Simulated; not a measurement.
## Fe, bcc: geometry optimisation

Method: DFT, BLYP, plane waves (420 eV) with PAW, scalar-relativistic. (PAW data from PBE, frozen cores regenerated.)

k-point mesh 15×15×15, Fermi-Dirac smearing 0.1 eV, no spin polarisation. Cell and atoms relax.

Starting structure:

```yaml
crystal:
  lattice:
    - [-1.43325, 1.43325, 1.43325]
    - [1.43325, -1.43325, 1.43325]
    - [1.43325, 1.43325, -1.43325]
  atoms:
    - { symbol: Fe, position: [0.0, 0.0, 0.0] }
hamiltonian:
  xc: blyp
  pseudopotentials:
    kind: paw
    paw:
      Fe: "pseudopotentials/Fe.paw"
basis:
  ecutwfc: 420
  fft_grid_basis: typed
kpoints:
  mp_grid: { grid: [15, 15, 15], shift: [0, 0, 0] }
magnetization:
  spin_polarized: false
scf:
  occupations: { method: fermi_dirac, width: 0.1 }
relax:
  max_steps: 60
  f_tol: 0.01
  cell: {}
```

Q: What cell does the relaxation end in?

A: Im-3m with a = 2.799 Å; 10.97 Å³ per atom against 11.78 at the start (-6.9 %).

Q: How much energy does the relaxation gain?

A: 37.8 meV per atom.

Spin polarisation is off here; a magnetic state may lie lower.

Cost: the BLYP relaxation behind this took 12 s (wall time) on one thread (processor not recorded). The program was a development build.
